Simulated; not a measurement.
Theory: DFT PBE, scalar-relativistic, plane waves, PAW. Settings: cutoff 420 eV, Γ-centred meshes spaced at most about 0.3 Å⁻¹, and about 0.25 Å⁻¹ or finer for metals (2π included), Gaussian smearing. No spin polarisation in the final relaxations.

All energies are static (0 K, no zero-point motion). Lower structures may exist.

Question: Order these relaxed structures of TiRh₃ by energy, lowest first, with the energy over the lowest of them.
A.

```cif
data_structure
_symmetry_space_group_name_H-M 'R32:H'
_symmetry_Int_Tables_number 155
_cell_length_a 4.6334
_cell_length_b 4.6334
_cell_length_c 11.5573
_cell_angle_alpha 90.000
_cell_angle_beta 90.000
_cell_angle_gamma 120.000
_cell_volume 214.87
loop_
_atom_site_label
_atom_site_type_symbol
_atom_site_symmetry_multiplicity
_atom_site_Wyckoff_symbol
_atom_site_fract_x
_atom_site_fract_y
_atom_site_fract_z
_atom_site_occupancy
Ti1 Ti 3 b 0.66667 0.33333 0.83333 1
Rh1 Rh 9 d 0.32122 0.00000 0.00000 1
```

B.

```cif
data_structure
_symmetry_space_group_name_H-M 'P4/mmm'
_symmetry_Int_Tables_number 123
_cell_length_a 3.2650
_cell_length_b 3.2650
_cell_length_c 5.5039
_cell_angle_alpha 90.000
_cell_angle_beta 90.000
_cell_angle_gamma 90.000
_cell_volume 58.67
loop_
_atom_site_label
_atom_site_type_symbol
_atom_site_symmetry_multiplicity
_atom_site_Wyckoff_symbol
_atom_site_fract_x
_atom_site_fract_y
_atom_site_fract_z
_atom_site_occupancy
Ti1 Ti 1 a 0.00000 0.00000 0.00000 1
Rh1 Rh 2 h 0.50000 0.50000 0.74904 1
Rh2 Rh 1 b 0.00000 0.00000 0.50000 1
```

C.

```cif
data_structure
_symmetry_space_group_name_H-M 'Pm-3m'
_symmetry_Int_Tables_number 221
_cell_length_a 3.8484
_cell_length_b 3.8484
_cell_length_c 3.8484
_cell_angle_alpha 90.000
_cell_angle_beta 90.000
_cell_angle_gamma 90.000
_cell_volume 56.99
loop_
_atom_site_label
_atom_site_type_symbol
_atom_site_symmetry_multiplicity
_atom_site_Wyckoff_symbol
_atom_site_fract_x
_atom_site_fract_y
_atom_site_fract_z
_atom_site_occupancy
Ti1 Ti 1 a 0.00000 0.00000 0.00000 1
Rh1 Rh 3 c 0.00000 0.50000 0.50000 1
```

Answer: C (0 meV/atom), B (300 meV/atom), A (740 meV/atom). Forms: C Cu3Au (L1_2) type, Pm-3m; B P4/mmm; A R32. Counting all near atoms (those within 1.25 times the shortest distance at each site; a plus sign parts nearer from farther groups): C has Ti 12, Rh 12; B has Ti 10+4, Rh 10+4; A has Ti 6, Rh 8.

The Pm-3m cell at 14.2 Å³/atom was relaxed from a cell as deposited in COD. Cells relaxed within their symmetry can be saddle points. Some candidate types were left out of the draw beforehand, so a known form may be missing.

Cost: 3 of the runs behind this (PBE cell relaxation; inputs of 4 atoms) needed 56 s to 4 min of wall time each, on one thread of Intel Xeon Platinum 8259CL (Skylake/Cascade Lake). Launch command: `dft run input.yaml --threads 1 --pin off --max-ram 2560MiB --backend cpu --events-out ev --progress --plain --runs-dir out`. The hosts were shared, and the program was a development build.
